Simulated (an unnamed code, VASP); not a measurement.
# ZnGa47O72: VASP beside the unnamed code

Aim: how closely do two programs agree when they are given the same cell, functional and k mesh? The cell is taken from a series of runs on this material, whose earlier steps may have relaxed, scaled, displaced or heated it; both programs get it as it stands.

Calculated with the unnamed code; plane waves, with VASP 6.6.1 beside it; PBE0 form with 15 % exact exchange.

**1. Starting point**

The cell holds 120 atoms: 47 Ga, 72 O and 1 Zn. Cell: a = 12.456 Å, b = 9.250 Å, c = 11.754 Å, α = 90.0°, β = 103.7°, γ = 90.0°. It derives from Ga2O3 (Ga2O3 (C2/m)). Nearest the centre at fractional (0.504, 0.667, 0.372): O97 at 0.23 Å, Ga39 at 1.95 Å, Ga24 at 1.95 Å, Zn120 at 2.08 Å, O98 at 2.58 Å, O106 at 2.91 Å, O82 at 2.91 Å, O117 at 2.94 Å.

**2. The unnamed code: single point, PBE0 form with 15 % exact exchange**

The unnamed code runs on its PAW soft_1 files.

A single point takes one fixed geometry, so differences don't come from the geometry; what else differs is listed under the comparison.

File input.yaml:

```yaml
crystal:
  checkpoint: "../q0_M1_trap.hrelax_smeared.run"
  host: checkpoint
basis:
  ecutwfc: 420
  xc_grid: 2
hamiltonian:
  xc: { preset: pbe0, exx: 0.15 }
  pseudopotentials: { kind: paw, paw: { folder: soft_1 } }
kpoints:
  mp_grid: { grid: [1, 1, 1] }
magnetization:
  spin_polarized: true
  initial_magnetization: 1
  spin_locking: { lock_magnetization: hard }
scf:
  occupations: { method: fermi_dirac, width: 0.01 }
  max_iter: 100
output:
  forces: true
  charged_corrections:
    epsilon: [4.21, 4.32, 4.34]
    static_epsilon: [[11.66, 0.0, -0.38], [0.0, 12.04, 0.0], [-0.38, 0.0, 13.67]]
    defect_position: [0.504, 0.666667, 0.371655]
  eigenvalues: true
  eigenstates: { localisation: true }
  efg: {}
checkpoint:
  read: "../q0_M1_trap.hrelax_smeared.run"
  write: "../q0_M1_trap.hyb2.run"
  compress: false
  write_wavefunctions: true
  write_every: 100000
```

Command:

```console
$ dft run input.yaml --threads 32 --pin off --max-ram 131891MiB --backend cuda --events-out ev --progress --plain --runs-dir out
```

Numbers of over 12 decimals in the logs are rounded to 6 here.

The log of the run:

```text
Warning: checkpoint.read: hamiltonian.xc differs: saved {"exchange":"pbe","correlation":"pbe","exx":{"coeff":0.233,"omega":null}}, current {"exchange":"pbe","correlation":"pbe","exx":{"coeff":0.15,"omega":null}}; the SCF iterates under this deck's functional from the saved state
Warning: checkpoint.read: where the exact-exchange loop starts from the saved orbitals it accepts no state on its first cycle, because this run solves another Hamiltonian than the state is shown to have been converged in: a small first step does not show that the loop stands at its own fixed point
crystal.checkpoint: the structure is that of <dir>, a `relax` run, at its step 9: its result, under {"exchange":"pbe","correlation":"pbe","exx":{"coeff":0.233,"omega":null}} at a charge of 0 e; 120 atoms read, 1 with a starting moment; this deck's functional is {"exchange":"pbe","correlation":"pbe","exx":{"coeff":0.15,"omega":null}}; crystal.structure_sha256 for this input is
Engine: dft, aarch64-unknown-linux-gnu
Pseudopotentials: kind: paw
Pseudopotential: Ga, paw, valence charge 13, recommended cutoff 420 eV (normal), soft_1/Ga.paw
Pseudopotential: O, paw, valence charge 6, recommended cutoff 420 eV (normal), soft_1/O.paw
Pseudopotential: Zn, paw, valence charge 12, recommended cutoff 420 eV (normal), soft_1/Zn.paw
Functional definition: unnamed
  parameter a_1 = 0.15
  exchange = (1 - a_1)*pbe_x + a_1*exact_x
  correlation = pbe_c
[...]
Crystal: 120 atoms, lattice volume = 1315.757 Å³
Basis set: ecut = 420 eV, 25765 PW (Γ), exchange–correlation on 180×128×160 points (8 copies of the dense FFT grid, shifted against one another)
Bands: 648, of which v1, the nominal top of the filled ones, is band 528 counted from 1 (527 counted from 0)
Symmetry: 1 space group operations
Space group: P1 (ITA 1), of the structure as read, at distance tolerance 1.1e-4 Å
Magnetic group: BNS 1.1 (UNI 1), of the structure as read, at distance tolerance 1.1e-4 Å
k-points: 1
Non-local potential: Ga, projectors of the file, l = 0: 2, l = 1: 2, l = 2: 3, l = 3: 1
Non-local potential: O, projectors of the file, l = 0: 2, l = 1: 2, l = 2: 1
Non-local potential: Zn, projectors of the file, l = 0: 2, l = 1: 2, l = 2: 3, l = 3: 1
PAW form: soft (Blöchl's): semilocal exchange-correlation on the pseudo side does not see the compensation charge
PAW frozen core: Ga, regenerated for the run's functional, and the local potential with it (the file was generated under x = pbe(κ = 0.804, μ = 0.219515), c = pbe(β = 0.066725))
PAW frozen core: O, regenerated for the run's functional, and the local potential with it (the file was generated under x = pbe(κ = 0.804, μ = 0.219515), c = pbe(β = 0.066725))
PAW frozen core: Zn, regenerated for the run's functional, and the local potential with it (the file was generated under x = pbe(κ = 0.804, μ = 0.219515), c = pbe(β = 0.066725))
PAW one-centre angular grid: Ga, 590 points (default); XC on 64 Gauss nodes
PAW one-centre angular grid: O, 110 points (default); XC on 64 Gauss nodes
PAW one-centre angular grid: Zn, 590 points (default); XC on 64 Gauss nodes
Initial density: read from a saved state, or passed on in memory by an earlier SCF of this step, an earlier step, the calling program or the single point that the run made first
Starting moments: Σ|m| = 1 μB on 1 of 120 sites; this step starts from the density that it was given
Initial wavefunctions: those read from a saved state, or passed on in memory by an earlier step or the calling program
[...]
Functional: x = 0.85 pbe(κ = 0.804, μ = 0.219515) + 0.15 exact, c = pbe(β = 0.066725)
Exchange kernel: α = 0.1500, full range, Wigner–Seitz truncation, v(0) = 4094.8441 eV·Å³, q-mesh 1×1×1, nearest image of the exchange supercell L = 9.25 Å, pair-density grid 60×45×54, without the augmentation charges, whose exchange is taken in its separable form (sized by the pseudopotential files, 81×64×80 at the most), smooth part of the exact exchange by density-matrix convolution of real orbitals (pair densities
Frozen-core exchange: fock
iter 1 solved again at ethr=1.36e-5 eV; its pass at ethr=1.00e-1 eV (dr2=1.44e-1 eV) is discarded
SCF iter   1: F=—  HF=-222025.005956 eV  |Δ(HF+E_count)|=         —  Δρ=3.12e-3 (↑2.95e-3 ↓3.12e-3)  dr2=2.08e-1  dr2_m=2.83e-3  M=1.000 μB ∫|m|=1.190 μB  Hψ=7368
preconditioner: auto → none  [insulator: Δε(μ)=1.244 eV  Ē_g=19.612 eV  σ=0.010 eV  W_gap=1.00  n_scr=398 (ndim 8)  ℏωp=33.3 eV  f_vac=0.034  D(μ)=0.00/eV (n_scr^D=0)]
SCF iter   2: F=—  HF=-222025.010581 eV  |Δ(HF+E_count)|=   4.62e-3  Δρ=2.11e-3 (↑2.03e-3 ↓2.11e-3)  dr2=8.45e-2  dr2_m=2.17e-3  M=1.000 μB ∫|m|=1.175 μB  Hψ=2844
[...]
SCF iter   7: F=-222024.993888 eV  HF=-222024.993890 eV  |Δ(HF+E_count)|=   3.03e-6  Δρ=2.46e-5 (↑1.91e-5 ↓2.46e-5)  dr2=5.13e-6  dr2_m=3.95e-6  M=1.000 μB ∫|m|=1.170 μB  Hψ=4057
SCF 1 stopped early in 7 iterations: F = -222024.993888 eV  dr2 = 5.13e-6
  Residual-converged pass: ⟨swp⟩=3.0  Hψ=2555  notcnv=0  max |occ|·‖R‖ = 5.6e-6 eV (tolerance 6.7e-6 eV)  dr2=5.18e-6  dr2_m=3.96e-6  dr2_onsite=1.33e-6  max |Δocc| = 0.0e0
  greatest PAW one-centre occupation: 0.997 electrons in one spin orbital (limit 2), on the Ga atom at site 42 (counted from 0), in its partial waves of l = 2
hybrid outer 1: dexx = +5.361e-2 eV, tail = 1.03e-4 eV
[...]
Exchange kernel: α = 0.1500, full range, Wigner–Seitz truncation, v(0) = 4094.8441 eV·Å³, q-mesh 1×1×1, nearest image of the exchange supercell L = 9.25 Å, pair-density grid 60×45×54, without the augmentation charges, whose exchange is taken in its separable form (sized by the pseudopotential files, 81×64×80 at the most), smooth part of the exact exchange by density-matrix convolution of real orbitals (pair densities
Frozen-core exchange: fock
SCF iter   1: F=—  HF=-222024.992812 eV  |Δ(HF+E_count)|=         —  Δρ=1.45e-5 (↑1.45e-5 ↓1.39e-5)  dr2=6.04e-6  dr2_m=4.55e-7  M=1.000 μB ∫|m|=1.170 μB  Hψ=4618  reapply=2
preconditioner: auto → none  [insulator: Δε(μ)=1.304 eV  Ē_g=19.649 eV  σ=0.010 eV  W_gap=1.00  n_scr=398 (ndim 8)  ℏωp=33.3 eV  f_vac=0.032  D(μ)=0.00/eV (n_scr^D=0)]
SCF iter   2: F=—  HF=-222024.992813 eV  |Δ(HF+E_count)|=   1.60e-6  Δρ=9.37e-6 (↑8.01e-6 ↓9.37e-6)  dr2=1.15e-6  dr2_m=4.37e-7  M=1.000 μB ∫|m|=1.170 μB  Hψ=3626
SCF iter   3: F=—  HF=-222024.992814 eV  |Δ(HF+E_count)|=   2.45e-7  Δρ=6.05e-6 (↑4.56e-6 ↓6.05e-6)  dr2=2.37e-7  dr2_m=2.21e-7  M=1.000 μB ∫|m|=1.170 μB  Hψ=3535
SCF iter   4: F=—  HF=-222024.992814 eV  |Δ(HF+E_count)|=   1.44e-7  Δρ=3.51e-6 (↑2.50e-6 ↓3.51e-6)  dr2=1.87e-7  dr2_m=6.23e-8  M=1.000 μB ∫|m|=1.170 μB  Hψ=3366
SCF iter   5: F=—  HF=-222024.992814 eV  |Δ(HF+E_count)|=   8.67e-9  Δρ=1.28e-6 (↑1.28e-6 ↓1.20e-6)  dr2=5.64e-8  dr2_m=5.46e-9  M=1.000 μB ∫|m|=1.170 μB  Hψ=2948
SCF iter   6: F=—  HF=-222024.992814 eV  |Δ(HF+E_count)|=   9.66e-9  Δρ=8.79e-7 (↑3.59e-7 ↓8.79e-7)  dr2=1.15e-8  dr2_m=2.80e-9  M=1.000 μB ∫|m|=1.170 μB  Hψ=2655
SCF iter   7: F=—  HF=-222024.992814 eV  |Δ(HF+E_count)|=  6.40e-10  Δρ=3.53e-7 (↑2.52e-7 ↓3.53e-7)  dr2=1.34e-9  dr2_m=6.12e-10  M=1.000 μB ∫|m|=1.170 μB sched 1.01e-12)  Hψ=2421
SCF iter   8: F=—  HF=-222024.992814 eV  |Δ(HF+E_count)|=  4.95e-10  Δρ=1.58e-7 (↑1.14e-7 ↓1.58e-7)  dr2=3.62e-10  dr2_m=9.75e-11  M=1.000 μB ∫|m|=1.170 μB sched 1.00e-12)  Hψ=2383
SCF iter   9: F=-222024.992814 eV  HF=-222024.992814 eV  |Δ(HF+E_count)|=  1.16e-10  Δρ=8.06e-8 (↑5.20e-8 ↓8.06e-8)  dr2=8.84e-11  dr2_m=2.16e-11  M=1.000 μB ∫|m|=1.170 μB sched 1.00e-12)  Hψ=2380
SCF 2 converged in 9 iterations: F = -222024.992814 eV  dr2 = 8.84e-11
  Residual-converged pass: ⟨swp⟩=3.0  Hψ=2402  notcnv=0  max |occ|·‖R‖ = 2.4e-7 eV (tolerance 2.7e-7 eV)  dr2=9.68e-11  dr2_m=2.45e-11  dr2_onsite=2.52e-11  max |Δocc| = 0.0e0
hybrid outer 2: dexx = +2.166e-6 eV, tail = 3.06e-8 eV, Δε = 1.64e-3 eV (about 3.53e-5 eV left of the loop's levels), ΔF = 3.41e-3 eV/Å (tail 3.34e-4)
this state was not tested for a lower state beside it, because the functional holds exact exchange (a hybrid, or Hartree-Fock), whose exchange loop this test does not read (fock_operator); the stability check (scf.self_checks: high) cannot read this state: a pseudopotential is PAW: the check reads norm-conserving sets alone
hybrid SCF converged: 2 outer / 16 inner (+0 warm-up), last move |dexx| = 2.17e-6 eV, tail = 3.06e-8 eV
Magnetization: 1.0000 μB (528.0000 up, 527.0000 down)
Absolute magnetization: 1.1714 μB (∫|ρ↑−ρ↓|, with the PAW one-centre terms)
Spin contamination: 0.0065 ħ² per cell (⟨S²⟩ above its minimum at these occupations)
Per-site moments (μB) at R_I (Å): [(-3.4252405816632526e-5, 0.790824), (2.1741409674684534e-6, 0.807430), (3.2537073556435527e-6, 0.808105), (-3.631433955663595e-5, 0.805996), (-3.061442669735229e-5, 0.765155), (-2.359636250253412e-6, 0.760145), (-6.079761664209927e-6, 0.764394), (-5.2800107306003766e-5, 0.760642), (7.197863015037965e-5, 
Free energy (F): -222024.992813 eV
Frozen-core exchange: fock
Harris-Foulkes:  -222024.992813 eV  (|F-HF|=1.16e-10)
Internal energy: -222024.992813 eV  (E = F + TS)
E sigma→0 (E₀):  -222024.992813 eV
Fermi energy:    7.330533 (↑ 8.365870, ↓ 7.329982) eV
--- Per-component energies (eV) ---
  E_band       = -3458.732019
  E_kinetic    = 17557.487085
  E_local      = -87148.291452  (includes V_loc(G=0)·N_el)
  E_nonlocal   = 517.130423
  E_hartree    = 50121.037418
  E_xc         = -6999.215797
  E_vxc        = -7900.006655  (∫ρ·V_xc dr)
  E_exx        = -2493.439893  (= α·E_x^exact, valence–valence)
  E_paw        = -106405.552591  (= ΣΔE_a)
  E_vpaw       = -21740.299366  (= ΣTr[D̂ρ^β])
  E_aug_tail   = 0.045802  (compensation charges beyond the density's cutoff)
  E_ewald      = -87175.499618
  E_core_change = 1.305814  (= ΣΔE_core)
  E_smearing   = -0.000000  (= −TS)
  E_closure    = -0.000004  (closes the sum)
  Σ components = -222024.992813   (vs F -222024.992813, Δ=0.00e0)
--- Forces (eV/Å), atoms counted from 1 ---
  atom   1  Ga     0.04730443     0.01836291    -0.01454465
  atom   2  Ga     0.00567052     0.00230896    -0.00757580
  atom   3  Ga    -0.00603402    -0.00484338     0.00057402
  atom   4  Ga    -0.01007956    -0.00219308     0.03343504
  atom   5  Ga    -0.01078146    -0.00039559     0.00310410
  atom   6  Ga    -0.01786093     0.00190504    -0.00512523
  [... 114 more lines of this table ...]
  max |Σ_I F_I| component: 5.35e-5 eV/Å
--- PAW observables at the nuclei: V_zz in 10²¹ V/m², potentials from the cell's mean, atoms counted from 1 ---
  atom   1  Ga V_zz =    -2.504583   η = 0.8378   by run symmetry: allowed
            electrostatic potential = -4133.302248 V   contact ρ = 191367.432402 e/Å³   contact ρ_s (e/Å³): all electrons -0.013226, valence -0.013011
  atom   2  Ga V_zz =    +3.431391   η = 0.1820   by run symmetry: allowed
            electrostatic potential = -4133.025847 V   contact ρ = 191367.785047 e/Å³   contact ρ_s (e/Å³): all electrons -0.001631, valence -0.001608
  atom   3  Ga V_zz =    +2.440367   η = 0.5900   by run symmetry: allowed
            electrostatic potential = -4133.179417 V   contact ρ = 191367.353787 e/Å³   contact ρ_s (e/Å³): all electrons -0.001489, valence -0.001469
  [... 234 more lines of this table ...]
--- Band table (eV) ---
  k-point 0 ↑: bands = ["-13.2931", "-12.9795", "-12.7894", "-12.6981", "-12.6323", "-12.5482", "-12.5307", "-12.4345", "-12.3784", "-12.3287", "-12.2792", "-12.2741", "-12.2150", "-12.1711", "-12.142
  k-point 0 ↓: bands = ["-13.0618", "-12.8202", "-12.6833", "-12.6243", "-12.5479", "-12.4331", "-12.4226", "-12.3726", "-12.3433", "-12.2733", "-12.2615", "-12.1840", "-12.1707", "-12.1374", "-12.135
```

Wall time 23 s (1 × NVIDIA GB200 with 32 threads of Arm Neoverse V2, shared host); peak memory 3.5 GiB.

**3. VASP: single point, PBE0 form with 15 % exact exchange**

The same cell, functional, mesh and smearing now go to VASP, with its own data sets.

Lines of VASP's logs that name or quote its potential files are left out.

The run reads the wave functions of an earlier VASP run, which isn't shown here.

File INCAR:

```
SYSTEM = ZnGa47O72
PREC = Accurate
ENCUT = 520
EDIFF = 1E-06
NELM = 100
ISMEAR = -1
SIGMA = 0.01
LREAL = Auto
ALGO = Normal
LHFCALC = .TRUE.
AEXX = 0.15
GGA = PE
LASPH = .TRUE.
NBANDS = 611
ISPIN = 2
MAGMOM = -0 0 0 -0 -0 -0 -0 -0 0 -0 -0 0 -0 -0 -0 -0 -0 -0 -0 -0 -0 -0 -0 -0 0 -0 -0 0 0 -0 -0 0 -0 -0 -0 -0 0 0 -0 -0 -0 -0 -0 0 -0 -0 0 0 -0 -0 0 0 0 0 0 -0 0 0 -0 0 -0 -0 0 0 0 0 0 0 -0 -0 0 0 -0 -0 0 -0 0 0 0 -0 0.01 0.01 -0 0 -0 -0 0 0 0 0 0 0 0.01 0.01 0 0 0.51 0.31 0 -0 -0 0 0 0 0.01 0.01 0 0 0.01 0.02 0 0 0 0 0 0 0.01 0.01 0 0.01
PRECFOCK = Fast
LORBIT = 11
LWAVE = .FALSE.
LCHARG = .FALSE.
ISIF = 2
NUPDOWN = 1
```

File POSCAR:

```
ZnGa47O72
1.0
   12.4559539913      0.0000000000      0.0134573190
    0.0000000000      9.2496623056      0.0000000000
   -2.7954349481      0.0000000000     11.4171539369
Ga O Zn
47 72 1
Direct
    0.3412100000      0.9990900000      0.3422400000
    0.8420500000      0.1666800000      0.3426100000
[... 1 atom line left out ...]
    0.6589800000      0.0010400000      0.1565700000
[... 3 atom lines left out ...]
    0.5896400000      0.1666400000      0.3967200000
[... 3 atom lines left out ...]
    0.6581600000      0.0006400000      0.6576400000
[... 4 atom lines left out ...]
    0.3411900000      0.3341800000      0.3422300000
    0.8443400000      0.4991500000      0.3426900000
    0.1576100000      0.5006300000      0.1572600000
    0.6589800000      0.3328100000      0.1565700000
    0.4083800000      0.4962000000      0.1060300000
[... 2 atom lines left out ...]
    0.5956400000      0.4937100000      0.3964200000
[... 3 atom lines left out ...]
    0.6581600000      0.3325900000      0.6575700000
    0.4111800000      0.4978700000      0.6034300000
[... 3 atom lines left out ...]
    0.8443200000      0.8342600000      0.3427400000
    0.1576300000      0.8332700000      0.1573300000
    0.6634300000      0.6669000000      0.1592400000
    0.4084200000      0.8376200000      0.1059700000
[... 2 atom lines left out ...]
    0.5956500000      0.8395700000      0.3964500000
[... 3 atom lines left out ...]
    0.6578800000      0.6666300000      0.6586500000
    0.4111500000      0.8353100000      0.6034000000
[... 4 atom lines left out ...]
    0.5065400000      0.9997300000      0.3696300000
    0.4972300000      0.0006700000      0.1295800000
[... 11 atom lines left out ...]
    0.4976200000      0.0009000000      0.6321400000
[... 10 atom lines left out ...]
    0.5065400000      0.3335500000      0.3696700000
    0.4972200000      0.3331400000      0.1296100000
[... 1 atom line left out ...]
    0.3214000000      0.4893000000      0.2132100000
[... 2 atom lines left out ...]
    0.6782200000      0.4995500000      0.2831600000
[... 1 atom line left out ...]
    0.6562500000      0.5023700000      0.0551400000
    0.3411900000      0.4910100000      0.4488600000
[... 3 atom lines left out ...]
    0.4976300000      0.3322900000      0.6321600000
[... 4 atom lines left out ...]
    0.6744300000      0.5009600000      0.7834100000
[... 1 atom line left out ...]
    0.6579400000      0.5012600000      0.5539300000
[... 3 atom lines left out ...]
    0.5111200000      0.6666600000      0.3550800000
    0.4958600000      0.6668900000      0.1501300000
[... 1 atom line left out ...]
    0.3214300000      0.8444100000      0.2131300000
    0.8272800000      0.6668300000      0.2155700000
    0.1644400000      0.6667500000      0.2770700000
    0.6782500000      0.8339000000      0.2831900000
    0.1594500000      0.6669400000      0.0530500000
    0.6562500000      0.8314600000      0.0551700000
    0.3412300000      0.8422000000      0.4488300000
    0.8413700000      0.6666800000      0.4446600000
[... 2 atom lines left out ...]
    0.4952400000      0.6666200000      0.6258900000
[... 2 atom lines left out ...]
    0.8246700000      0.6666800000      0.7150500000
[... 3 atom lines left out ...]
    0.6579700000      0.8319800000      0.5539500000
[... 2 atom lines left out ...]
    0.3328600000      0.6665700000      0.3466300000
```

File KPOINTS:

```
Automatic mesh
0
Gamma
1 1 1
0 0 0
```

Potentials, in the order of the species: Ga_d, O and Zn (PBE family, release 64).

Command:

```console
$ export OMP_NUM_THREADS=3
$ mpirun -np 1 vasp_gam
```

The log of the run:

```text
[banner, memory and clock lines left out]
running    1 mpi-ranks, on    1 nodes
[...]
Offloading initialized ...    1 GPUs detected
[...]
LDA part: xc-table for (Slater+PW92), standard interpolation
 found WAVECAR, reading the header
 POSCAR, INCAR and KPOINTS ok, starting setup
[...]
reading WAVECAR
 the WAVECAR file was read successfully
 initial charge from wavefunction
 entering main loop
       N       E                     dE             d eps       ncg     rms          rms(c)
DAV:   1    -0.852466151549E+03   -0.85247E+03   -0.10992E+01  3312   0.169E+01    0.291E+00
DAV:   2    -0.852634513120E+03   -0.16836E+00   -0.29253E+00  3024   0.569E+00    0.171E+00
DAV:   3    -0.852653122896E+03   -0.18610E-01   -0.69937E-01  3232   0.226E+00    0.124E+00
DAV:   4    -0.852644890955E+03    0.82319E-02   -0.85224E-02  2912   0.164E+00    0.788E-01
[...]
DAV:  14    -0.852639762610E+03   -0.54270E-06   -0.25878E-05  3072   0.220E-02    0.675E-03
DAV:  15    -0.852639762829E+03   -0.21850E-06   -0.10698E-05  2344   0.202E-02    0.472E-03
DAV:  16    -0.852639762754E+03    0.74753E-07   -0.65994E-06  2456   0.119E-02
   1 F= -.85263976E+03 E0= -.85263976E+03  d E =-.774169E-13  mag=     1.0000
```

Parts of OUTCAR (step 3):

```text
 magnetization (x)
# of ion       s       p       d       tot
------------------------------------------
    1       -0.000  -0.000   0.000  -0.000
    2       -0.000   0.000   0.000   0.000
    3       -0.000   0.000   0.000   0.000
    4       -0.000  -0.000   0.000  -0.000
    5       -0.000  -0.000  -0.000  -0.000
    6       -0.000  -0.000   0.000  -0.000
[...]
118        0.000   0.007   0.000   0.007
  119       -0.000   0.000   0.000   0.000
  120       -0.002  -0.002   0.007   0.003
--------------------------------------------------
tot          0.003   0.844   0.018   0.865
```

The run ends at a pressure of -2.71 GPa, with forces up to 0.20 eV/Å.

**4. Differences**

Known differences besides the potentials themselves: exact exchange at q = 0 is treated differently, which shows on coarse meshes; VASP keeps PBE cores, the unnamed code makes them for the functional; the cutoff is 420 eV in the unnamed code and 520 eV in VASP (PREC = Accurate, projectors in real space); VASP takes a coarser grid for exact exchange (PRECFOCK = Fast); site moments are counted in spheres of each program's own size. Total energies have different zeros and are not compared.

Both answers:

```
                             quantity  unnamed  VASP  difference
total moment, fixed by the input (μB)    1.00  1.00        0.00
                   moment on O97 (μB)    0.51  0.49       +0.02
                   moment on O98 (μB)    0.31  0.30       +0.01
```

Forces on 7 of the 120 atoms, those with the largest forces and the largest differences (eV/Å; atoms numbered as in POSCAR):

```
 atom         unnamed x, y, z            VASP x, y, z
 Ga24   -0.098, 0.182, -0.003    -0.092, 0.178, 0.005
 Ga39  -0.098, -0.180, -0.004   -0.093, -0.174, 0.005
  O82   -0.089, 0.035, -0.041   -0.104, 0.022, -0.013
  O93    0.077, -0.024, 0.073    0.095, -0.019, 0.066
 O106  -0.090, -0.036, -0.044  -0.107, -0.021, -0.013
 O117     0.077, 0.025, 0.074     0.091, 0.026, 0.068
Zn120     0.125, 0.005, 0.036     0.161, 0.004, 0.023
```

The forces differ by 9.2 meV/Å r.m.s., which is 25.5 % of the r.m.s. force of 0.036 eV/Å (both taken over all components).

**5. Outcome**

| Item | Value |
| --- | --- |
| r.m.s. force difference (single point, PBE0 form with 15 % exact exchange) | 9.2 meV/Å |

In words: The r.m.s. force difference is 9.2 meV/Å (single point, PBE0 form with 15 % exact exchange), within the 12 meV/Å picked in this series as the mark of a large difference. How closely two codes agree says nothing of how well the functional describes the real material.

[Lines on the potential files, build, host, timing and source positions are cut from VASP's logs without a mark.]

[Logs are printed without paths, hosts, clocks, repeated set-up lines and the standing remarks that a program may print on its own settings, such as how far it seeks lower states.]

[Hosts, paths, dates, database ids (printed as entryN), source tags and the programs' standing remarks are cut or masked in the printed files.]

[VASP runs that did not converge can be left out without a line of their own.]
